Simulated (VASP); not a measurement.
**YbO under changes of volume**

One of the cells (14.636 Å³/atom); the others are scaled copies at fixed shape and fractional positions:

```
Yb O
1.0
     0.00000    2.44609    2.44609
     2.44609    0.00000    2.44609
     2.44609    2.44609    0.00000
Yb O
1 1
Direct
  0.00000 0.00000 0.00000
  0.50000 0.50000 0.50000
```

- Program: VASP 6.6.1
- Functional: PBE
- Potentials or basis: VASP PAW PBE potentials, release 64 (Yb, O)
- Cutoff: 520 eV
- k mesh: 9 × 9 × 9
- Occupations: fermi-dirac, width 0.05 eV
- Spin: collinear spin, ferromagnetic start
- Starting moments: [1.0, 0.0] μB

```csv
volume (Å³/atom),energy over the lowest point (meV/atom),pressure (GPa)
13.488,6.64,4.3
13.775,0.97,0.4
14.062,0.00,-1.0
14.636,9.99,-4.8
14.923,19.82,-6.5
15.210,?,?
```

What does the run at 15.210 Å³/atom give?

Energy over the lowest point 32.04 meV/atom; pressure -7.6 GPa.

Worked out: A Birch-Murnaghan fit of order 3 (a polynomial in V^(-2/3)) to the other rows has its minimum at 13.98 Å³/atom with B0 = V·E''(V) = 117 GPa and B' = 6.0. It gives 32.33 meV/atom at 15.210 Å³/atom, against the run's 32.04, and -dE/dV = -7.6 GPa, against -7.6.

Energies are extrapolated to zero smearing.

Caveats: without U or exact exchange the f levels are misplaced, which can shift volumes.

Timing: 6 timed runs behind this (PBE equation of state; inputs of 2 atoms) took 2.7 to 4.2 min of wall time each (median 3.2 min), on one MPI rank of AMD EPYC 7R43 (Zen 3). Launch command: `mpirun -np 1 vasp_std > vasp.out`. The hosts were shared with other jobs, which can slow a run.
